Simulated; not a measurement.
## NdH2: single point with PBE

The system is NdH2.

```
CELL_PARAMETERS angstrom
0.00000 2.73500 2.73500
2.73500 0.00000 2.73500
2.73500 2.73500 0.00000
ATOMIC_POSITIONS crystal
Nd 0.00000 0.00000 0.00000
H 0.75000 0.75000 0.75000
H 0.25000 0.25000 0.25000
```

```
Program             : unnamed code
Task                : single point
Functional          : PBE
Potentials or basis : built-in PAW
Cutoff              : 420 eV (not typed: the program's choice for these potentials)
k mesh              : 8 × 8 × 8
Occupations         : gaussian, width 0.025 eV
Spin                : collinear spin, ferromagnetic start
Starting moments    : [3.0, 0.0, 0.0] μB
```

```yaml
Pressure: 1.3 GPa
Band_gap_on_the_k_mesh: none (metal or under the smearing width)
Net_moment: 3.78 μB per cell
Absolute_moment: 3.86 μB per cell
Site_moments: Nd +3.16; H +0.01 μB
```

Levels at points of the mesh, in eV from the Fermi level:
Spin up:
```csv
k point,band 7,band 8,band 9,band 10,band 11,band 12,band 13,band 14
"(0.00, 0.00, 0.00)",-0.36,-0.36,-0.36,0.16,0.16,0.16,1.24,1.24
"(0.00, 0.00, -0.50)",-0.58,-0.58,-0.36,0.02,0.35,0.35,0.81,1.22
"(0.00, -0.50, -0.50)",-1.85,-0.56,-0.56,-0.56,0.33,0.33,0.57,0.74
```
Spin down:
```csv
k point,band 2,band 3,band 4,band 5,band 6,band 7,band 8,band 9,band 10,band 11
"(0.00, 0.00, 0.00)",-16.93,-16.93,-16.93,-6.44,-1.97,1.74,1.74,1.74,1.88,1.88
"(0.00, 0.00, -0.50)",-17.84,-17.03,-17.03,-5.07,-2.45,1.59,1.94,1.94,1.98,1.98
"(0.00, -0.50, -0.50)",-17.83,-17.21,-17.21,-4.54,-2.49,-0.83,1.94,1.95,1.95,2.18
```

It took 3.9 s on 2 threads of Intel(R) Xeon(R) Platinum 8488C (Sapphire Rapids) (shared host), peak memory 0.38 GiB.

Caveat: the magnetic or orbital state may not be the lowest; spin-orbit coupling is left out, which moves the levels of the heavy elements; without U or exact exchange the f levels are misplaced, which can close gaps and shift moments and volumes. The state reached can hang on the start; a lower one may exist.
